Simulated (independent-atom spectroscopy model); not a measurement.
Line intensities are computed for a thin foil, without absorption or detector efficiency. Only a fixed set of main lines is modelled (Kα, Kβ; from Sc Lℓ, Lη, Lα, Lβ1-4,6,15, Lγ1-3; from Gd Mα and Mβ, which are rough), and Siegbahn partners within 80 eV are merged at their weighted mean. Lines under 0.5 % are left out. Conditions: 80 keV beam, spectrum up to 20 keV.

Question: Which composition gives this spectrum?

| energy (keV) | relative intensity |
| --- | --- |
| 1.041 | 39.0 |
| 1.686 | 0.72 |
| 1.922 | 18.3 |
| 1.996 | 7.8 |
| 2.068 | 1.2 |
| 2.622 | 100.0 |
| 2.816 | 8.1 |
| 14.933 | 7.4 |
| 16.734 | 1.2 |

In this model the signal per atom, relative to the largest, is 0.710 for the peak at 1.041, 1.00 for the peak at 1.922, 0.910 for the peak at 2.622.

A. Na₂Y₃Cl₇
B. Na₂Y₃Cl₆
C. NaYCl₄
D. Na₃YCl₆

Answer: D. Assignments: 1.041 Na Kα1,2, 1.686 Y Lℓ, 1.922 Y Lα1,2, 1.996 Y Lβ1, 2.068 Y Lβ3,4, 2.622 Cl Kα1,2, 2.816 Cl Kβ1,3, 14.933 Y Kα1,2, 16.734 Y Kβ1,3. Intensity over signal per atom gives Na 39.0/0.710 ≈ 55, Y 18.3/1.00 ≈ 18, Cl 100.0/0.910 ≈ 110, in the ratio 3 : 1 : 6.
